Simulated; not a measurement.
Crystal: LaTe.

```
La Te
1.0
     0.00000    3.21800    3.21800
     3.21800    0.00000    3.21800
     3.21800    3.21800    0.00000
La Te
1 1
Direct
  0.00000 0.00000 0.00000
  0.50000 0.50000 0.50000
```

Base run:

| Property | Result |
| --- | --- |
| Program | unnamed code |
| Functional | LDA |
| Potentials or basis | built-in PAW |
| Cutoff | 420 eV (not typed: the program's choice for these potentials) |
| k mesh | 7 × 7 × 7 |
| Occupations | fermi-dirac, width 0.05 eV |
| Spin | no spin polarisation |
| Hubbard terms | La f U = 2 eV |

Its results: band gap on the k mesh none (metal or under the smearing width); pressure -2.3 GPa.

The run is repeated on the same cell with these changes: hubbard terms from La f U = 2 eV to La f U = 5 eV. What comes out?

Band gap on the k mesh none (metal or under the smearing width); pressure -1.8 GPa.

Caveats: the magnetic or orbital state may not be the lowest; spin-orbit coupling is left out, which moves the levels of the heavy elements; U without spin polarisation on a metal has little footing; the PAW data sets come from PBE, with cores solved anew for the run's functional, which leaves a small shift of forces and pressure; the U is typed as a test and isn't derived for this compound.

Of two timed runs behind this (LDA+U band structure; inputs of 2 atoms), the shorter needed 3.5 s of wall time and the longer 3.8 s, on 2 threads of Arm Neoverse V2. Launch command: `dft run input.yaml --threads 2 --pin off --max-ram 5632MiB --backend cpu --events-out ev --progress --plain --runs-dir out`. The hosts were shared with other jobs. The program was a development build.
